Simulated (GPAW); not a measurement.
The system is MnAu.

```
CELL_PARAMETERS angstrom
3.20776 0.00000 0.00000
0.00000 3.20776 0.00000
0.00000 0.00000 3.20776
ATOMIC_POSITIONS crystal
Au 0.00000 0.00000 0.00000
Mn 0.50000 0.50000 0.50000
```

The cell comes from a database or a generator and needn't be the stable form of this composition.

* Program: GPAW 26.7.0
* Task: single point
* Functional: PBEsol
* Potentials or basis: PAW data sets generated in the run's folder for this functional
* Cutoff: 600 eV
* Basis: pw
* k mesh: 8 × 8 × 8
* Occupations: fermi-dirac, width 0.05 eV
* Spin: collinear spin, ferromagnetic start
* Starting moments: [0.0, 4.0] μB

On this cell: pressure -5.2 GPa; largest force zero by symmetry; net moment 4.03 μB per cell; site moments Au +0.06; Mn +3.75 μB; band gap on the k mesh none (metal or under the smearing width).

The same run follows on a disturbed copy (atoms moved at random, drawn with an rms of 0.05 Å):

```
Au Mn
1.0
     3.20776    0.00000    0.00000
     0.00000    3.20776    0.00000
     0.00000    0.00000    3.20776
Au Mn
1 1
Direct
  0.99936 0.99638 0.97845
  0.50045 0.51444 0.49863
```

**Question.** What does the disturbed cell give?

**Answer.** The energy (extrapolated to zero smearing) moves by +7.8 meV/atom; pressure -4.8 GPa; largest force 0.362 eV/Å; net moment 4.03 μB per cell; site moments Au +0.06; Mn +3.75 μB; band gap on the k mesh none (metal or under the smearing width).

Forces on the atoms (eV/Å):
```
Au   0.015  0.242  0.269
Mn  -0.015 -0.242 -0.269
```

Stress tensor (GPa, compression positive):
```
-4.66  0.02  0.02
 0.02 -4.82  0.32
 0.02  0.32 -4.86
```

Caveats: with these Cu and Au data sets, volumes or pressures lay over 1.5 % or 2 GPa off other programs in two to four cells of ten.

Of two timed runs behind this (PBEsol single point; inputs of 2 atoms), the shorter took 51 s of wall time and the longer 5 min, on one thread of Arm Neoverse V1. The hosts were shared, so the times are rough.
